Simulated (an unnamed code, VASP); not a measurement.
One calculation of CuI, two programs

File INCAR:

```
  PREC = Accurate
  ENCUT = 520
  EDIFF = 1E-7
  ISMEAR = -1
  SIGMA = 0.05
  LREAL = False
  LASPH = True
  NELM = 80
  ALGO = Normal
  ISIF = 2
  LWAVE = False
  LCHARG = False
  GGA = PS
  NBANDS = 26
```

File KPOINTS:

```
regular mesh
0
Gamma
  7 7 4
```

Contents of POSCAR:

```
CuI
1.0
    4.3385438782      0.0000000000      0.0000000000
   -2.1692719391      3.7572892139      0.0000000000
    0.0000000000      0.0000000000      7.1369550108
I Cu
2 2
Direct
    0.6666666667      0.3333333333      0.8850000000
    0.3333333333      0.6666666667      0.3850000000
    0.6666666667      0.3333333333      0.5000000000
    0.3333333333      0.6666666667      0.0000000000
```

Contents of input.yaml:

```yaml
crystal:
  lattice:
    - [4.3385438782, 0.0, 0.0]
    - [-2.1692719391, 3.7572892139, 0.0]
    - [0.0, 0.0, 7.1369550108]
  atoms:
    - { symbol: I, position: [0.6666666667, 0.3333333333, 0.885] }
    - { symbol: I, position: [0.3333333333, 0.6666666667, 0.385] }
    - { symbol: Cu, position: [0.6666666667, 0.3333333333, 0.5] }
    - { symbol: Cu, position: [0.3333333333, 0.6666666667, 0.0] }
hamiltonian:
  xc: pbesol
  pseudopotentials: { kind: paw }
kpoints:
  mp_grid: { grid: [7, 7, 4] }
scf:
  occupations: { method: fermi_dirac, width: 0.05 }
output:
  forces: true
  stress: true
  eigenvalues: true
```

Change from the starting cell: volume scaled by 1.02.

Alike in both runs: task single point; functional PBEsol; k mesh 7 × 7 × 4; occupations fermi-dirac, width 0.05 eV; no spin polarisation.

```csv
,VASP,unnamed code
version,VASP 6.6.1,unnamed code
potentials or method,"VASP PAW PBE potentials, release 64 (I, Cu)",unnamed-code PAW
plane-wave cutoff (eV),520,420
valence electrons in the cell,36,72
```

The unnamed code gave:

* gap on the k mesh at the Fermi level (eV): 0.94
* least direct gap on the mesh (eV): 0.94
* pressure (GPa): -3.8
* largest component of the traceless stress (GPa): 0.33
* rms of the force components (eV/Å): 0.061

**Question.** What did VASP give for the same quantities?

**Answer.** gap on the k mesh at the Fermi level (eV): 0.96; least direct gap on the mesh (eV): 0.96; pressure (GPa): -3.7; largest component of the traceless stress (GPa): 0.35; rms of the force components (eV/Å): 0.062.

Atom by atom the forces differ by 0.001 eV/Å (rms over components). The two sets of potentials don't hold the same shells in valence.

Caveats: spin-orbit coupling is left out, which moves the levels of the heavy elements; the PAW data sets were made with another functional, which shifts forces and pressure a little (VASP); odd divisions of the mesh miss points on the zone boundary, where band edges often lie, so the gap on the mesh can be too wide (unnamed code); the PAW data sets come from PBE, with cores solved anew for the run's functional, which leaves a small shift of forces and pressure (unnamed code).

Run times:

|  | VASP | unnamed code |
| --- | --- | --- |
| wall time | not given | 8.4 s |
| run on | 1 core | 1 thread |
| processor | AMD EPYC 9R45 (Zen 5) | Intel Xeon at 2.3 GHz |
| launch command | `mpirun -np 1 vasp_std > vasp.out` | `dft run input.yaml --threads 1 --pin off --max-ram 3584MiB --backend cpu --events-out ev --progress --plain --runs-dir out` |

Each time is that of a single run on a shared host, so it is rough. A run may also have computed things that aren't shown. The unnamed code was a development build.
